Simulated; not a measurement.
The system is YCBr.

```
CELL_PARAMETERS angstrom
3.49355 -1.89439 0.00000
3.49355 1.89439 0.00000
-1.65263 0.00000 10.01534
ATOMIC_POSITIONS crystal
Y 0.40705 0.40705 0.14539
Y 0.59295 0.59295 0.85461
Br 0.79600 0.79600 0.33287
Br 0.20400 0.20400 0.66713
C 0.08745 0.08745 0.03783
C 0.91255 0.91255 0.96217
```

The cell comes from a database or a generator and needn't be the stable form of this composition.

| Item | Value |
| --- | --- |
| Program | unnamed code |
| Task | single point |
| Functional | PBE |
| Potentials or basis | built-in PAW |
| Cutoff | 420 eV (not typed: the program's choice for these potentials) |
| k mesh | 8 × 8 × 3 |
| Occupations | fermi-dirac, width 0.05 eV |
| Spin | no spin polarisation |

On this cell: pressure 0.7 GPa; largest force 0.098 eV/Å; band gap on the k mesh none (metal or under the smearing width).

The same run follows on a disturbed copy (atoms moved at random, drawn with an rms of 0.05 Å):

```
CELL_PARAMETERS angstrom
3.49355 -1.89439 0.00000
3.49355 1.89439 0.00000
-1.65263 0.00000 10.01534
ATOMIC_POSITIONS crystal
Y 0.42003 0.40110 0.14391
Y 0.58638 0.60501 0.85912
Br 0.80657 0.78616 0.33402
Br 0.21037 0.19632 0.67319
C 0.08193 0.09443 0.03075
C 0.92249 0.90967 0.96762
```

What changes?

The energy (extrapolated to zero smearing) moves by +22.9 meV/atom; pressure 3.0 GPa; largest force 3.738 eV/Å; band gap on the k mesh none (metal or under the smearing width).

Forces in eV/Å, atoms in the order of the input:
```
Y   -0.202  0.122 -0.009
Y   -0.057 -0.293 -0.060
Br   0.018  0.028 -0.150
Br   0.115  0.156 -0.157
C    3.061 -0.123  2.142
C   -2.936  0.110 -1.766
```

Stress tensor (GPa, compression positive):
```
5.08 0.37 1.65
0.37 1.47 0.12
1.65 0.12 2.37
```

Caveats: this functional lacks dispersion, which binds the layers, so the pressure and a relaxed spacing across them are unreliable (some runs).

Cost: of two timed runs behind this (PBE single point; inputs of 6 atoms), the shorter needed 6.4 s of wall time and the longer 13 s, on 2 threads of Arm Neoverse V2. Launch command: `dft run input.yaml --threads 2 --pin off --max-ram 5120MiB --backend cpu --events-out ev --progress --plain --runs-dir out`. The hosts were shared with other jobs. The program was a development build.
